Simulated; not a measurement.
# Si: relaxation of cell and atoms with revPBE+D3(BJ)

The system is Si.

```
Si
1.0
     0.00000    2.72185    2.72185
     2.72185    0.00000    2.72185
     2.72185    2.72185    0.00000
Si
2
Direct
  0.50000 0.50000 0.50000
  0.75000 0.75000 0.75000
```

| Property | Result |
| --- | --- |
| Program | unnamed code |
| Task | relaxation of cell and atoms |
| Functional | revPBE |
| Dispersion | D3(BJ) |
| Potentials or basis | built-in PAW |
| Cutoff | 420 eV (not typed: the program's choice for these potentials) |
| k mesh | 8 × 8 × 8 |
| Occupations | fermi-dirac, width 0.05 eV |
| Spin | no spin polarisation |

```yaml
Relaxed_volume: 19.62 Å³/atom
Relaxed_cell: a = 3.814 Å, b = 3.814 Å, c = 3.814 Å, α = 60.00°, β = 60.00°, γ = 60.00°
Space_group_after_relaxing_to_0.05_Å: Fd-3m (No. 227)
Energy_gained_by_relaxing: 4.1 meV/atom
Ionic_steps: 4
Pressure_after_relaxing: 0.0 GPa
Band_gap_on_the_k_mesh: 0.62 eV
```

Step by step:
| step | energy change (eV) | largest force (eV/Å) | volume (Å³) |
| --- | --- | --- | --- |
| 1 | 0.0000 | 0.0000 | 40.33 |
| 2 | -0.0077 | 0.0000 | 39.54 |
| 3 | -0.0084 | 0.0000 | 39.23 |
| 4 | -0.0083 | 0.0000 | 39.23 |

Final structure:
```
CELL_PARAMETERS angstrom
0.00000 2.69695 2.69695
2.69695 0.00000 2.69695
2.69695 2.69695 0.00000
ATOMIC_POSITIONS crystal
Si 0.50000 0.50000 0.50000
Si 0.75000 0.75000 0.75000
```

Run time: 2.3 s on 2 threads of Intel(R) Xeon(R) Processor @ 2.70GHz, on a shared host, peak memory 0.32 GiB.

Caveat: the plane-wave basis is chosen anew once the cell has moved, so the energies of steps on either side of that aren't comparable; the PAW data sets come from PBE, with cores solved anew for the run's functional, which leaves a small shift of forces and pressure. As with any semilocal functional, this revPBE gap is likely too small.
